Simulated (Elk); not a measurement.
## Band structure of CdSe

```xyz
4
Lattice="4.3461 0.0000 0.0000 -2.1730 3.7638 0.0000 0.0000 0.0000 7.0898" Properties=species:S:1:pos:R:3 pbc="T T T"
Cd    2.1730    1.2546    3.5446
Cd    0.0000    2.5092    7.0895
Se    2.1730    1.2546    6.2100
Se    0.0000    2.5092    2.6651
```

Atoms are numbered in the order listed.

The cell is the one relaxed in the Materials Project (mp-1070), not relaxed further here; entries there can be hypothetical.

Computed with DFT, PBE, all-electron APW+lo, Dirac cores, scalar-relativistic bands in Elk 11.2.3 with local patches.

Sampling and basis: a Γ-centred 6×6×4 k mesh, Fermi–Dirac smearing of 0.0136 eV, R·Kmax = 8 on the mean sphere radius, lmax = 10, no spin polarisation; no run of a second program bears this one out, and levels, gaps and moments can depend on Elk's basis and start.

Points in fractions of the reciprocal vectors of this cell: Γ (0, 0, 0), M (0.5, 0, 0), K (0.333, 0.333, 0), A (0, 0, 0.5), L (0.5, 0, 0.5), H (0.333, 0.333, 0.5). The path joins them by straight lines in the order Γ–M–K–Γ–A–L–H–A–L; legs that retrace an earlier one aren't tabulated. Energies are in eV from the top of the valence band.

**Question.** List the levels at H between -5 and 5 eV.

**Answer.** -3.97 (×2), -2.31 (×2), -1.06 (×2), 3.71 (×2).

**Question.** List the levels at Γ between -5 and 5 eV.

**Answer.** -4.20, -0.72 (×2), -0.04, 0.00 (×2), 0.59, 2.16.

**Question.** List the levels at M between -5 and 5 eV.

**Answer.** -4.06, -3.52, -2.52, -1.76, -1.26, -0.72, 3.14, 3.34, 4.79.

**Question.** What is the band gap?

**Answer.** 0.59 eV, direct at Γ.

**Question.** What is the character of the state at the top of the valence band on the path?

**Answer.** Se p 56 %, Cd d 9 % inside the spheres, with 33 % between them (or in higher l).

**Question.** What is the character of the state at the bottom of the conduction band on the path?

**Answer.** Cd s 29 %, Se s 20 % inside the spheres, with 50 % between them (or in higher l).

Timing: the Elk run behind this (4 atoms in its input) took 6.5 min of wall time on one thread of Arm Neoverse V2. The command was `OMP_NUM_THREADS=1 elk`. The host was shared, so the time is rough.
